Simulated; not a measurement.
Bulk crystal (NbB) after relaxation:

Space group Cmcm (No. 63). a = 3.305 Å, b = 8.757 Å, c = 3.171 Å, α = 90.00°, β = 90.00°, γ = 90.00°
```tsv
atom	site	symmetry	x	y	z
Nb	4c	m2m	0.0000	0.1453	0.2500
B	4c	m2m	0.0000	0.4419	0.2500
```

Miller indices refer to the conventional cell of Cmcm (No. 63), a = 3.305 Å, b = 8.757 Å, c = 3.171 Å, α = 90.00°, β = 90.00°, γ = 90.00°.

The (010) slab of 12 planes, 12.1 Å thick with 15 Å of vacuum as cut; outer planes B (top) and B (bottom).

Computed with DFT PBE, scalar-relativistic, plane waves, PAW. Settings: cutoff 420 eV, Γ-centred mesh 11×11×1 on the computed 12-atom cell, Gaussian smearing of 0.10 eV; no spin polarisation. The cell repeats along c with a dipole correction in the vacuum.

Results for the relaxed slab:

```yaml
Surface_energy_mean_of_both_faces: 3.26 J/m²
Work_function: 4.87 eV
```

Relaxation lowers the energy by 0.658 J/m² a face; the largest move is 0.278 Å.

```csv
plane (bottom to top),atoms,"spacing to next, bulk (Å)",relaxed (Å),change (%)
1,B,0.763,0.403,-47.1
2,Nb,1.834,1.946,+6.1
3,Nb,0.763,0.687,-10.0
4,B,1.018,1.078,+5.9
5,B,0.763,0.754,-1.2
6,Nb,1.834,1.823,-0.6
7,Nb,0.763,0.754,-1.2
8,B,1.018,1.078,+5.9
9,B,0.763,0.687,-10.0
10,Nb,1.834,1.946,+6.1
11,Nb,0.763,0.403,-47.1
12,B,,,
```

Wall-clock times, where recorded: PBE single point (2 runs, 4 to 12 atoms), 9.6 to 26 s each; PBE cell relaxation (4 atoms), 2.3 min; PBE relaxation (12 atoms), 2.9 min. They ran on one thread (processor not recorded). Each time covers all that its run computed. The program was a development build.
